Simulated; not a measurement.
The system is Ti3InC.

```xyz
5
Lattice="4.2356 0.0000 0.0000 0.0000 4.2356 0.0000 0.0000 0.0000 4.2356" Properties=species:S:1:pos:R:3 pbc="T T T"
In    0.0000    0.0000    0.0000
Ti    0.0000    2.1178    2.1178
Ti    2.1178    0.0000    2.1178
Ti    2.1178    2.1178    0.0000
C     2.1178    2.1178    2.1178
```

The cell comes from a database or a generator and needn't be the stable form of this composition.

```yaml
Program: an electronic-structure code
Task: relaxation of cell and atoms
Functional: revPBE
Potentials_or_basis: built-in PAW
Cutoff: "420 eV (not typed: the program's choice for these potentials)"
k_mesh: 6 × 6 × 6
Occupations: fermi-dirac, width 0.05 eV
Spin: no spin polarisation
```

At the start: volume 15.20 Å³/atom.

Task: Where does the relaxation end?

Result: It ends after 4 steps and the volume is 15.57 Å³/atom (+2.5 %); space group Pm-3m (No. 221, to 0.05 Å).

The path:
| step | energy change (eV) | largest force (eV/Å) | volume (Å³) |
| --- | --- | --- | --- |
| 1 | 0.0000 | 0.0000 | 75.99 |
| 2 | -0.0178 | 0.0000 | 78.34 |
| 3 | -0.0194 | 0.0000 | 77.87 |
| 4 | -0.0205 | 0.0000 | 77.87 |

Final structure:
```cif
data_structure
_symmetry_space_group_name_H-M 'P 1'
_symmetry_Int_Tables_number 1
_cell_length_a 4.2703
_cell_length_b 4.2703
_cell_length_c 4.2703
_cell_angle_alpha 90.000
_cell_angle_beta 90.000
_cell_angle_gamma 90.000
_cell_volume 77.87
loop_
_atom_site_label
_atom_site_type_symbol
_atom_site_fract_x
_atom_site_fract_y
_atom_site_fract_z
_atom_site_occupancy
In1 In 0.00000 0.00000 0.00000 1
Ti1 Ti 0.00000 0.50000 0.50000 1
Ti2 Ti 0.50000 0.00000 0.50000 1
Ti3 Ti 0.50000 0.50000 0.00000 1
C1 C 0.50000 0.50000 0.50000 1
```

Caveat: the plane-wave basis is chosen anew once the cell has moved, so the energies of steps on either side of that aren't comparable; the PAW data sets come from PBE, with cores solved anew for the run's functional, which leaves a small shift of forces and pressure.

Timing: the revPBE cell relaxation behind this (5 atoms in its input) took 8.5 s (wall time) on 2 threads of Arm Neoverse V1, with a peak memory of 0.39 GiB. The command was `dft run input.yaml --threads 2 --pin off --max-ram 5632MiB --backend cpu --events-out ev --progress --plain --runs-dir out`. The host was shared, and the program was a development build.
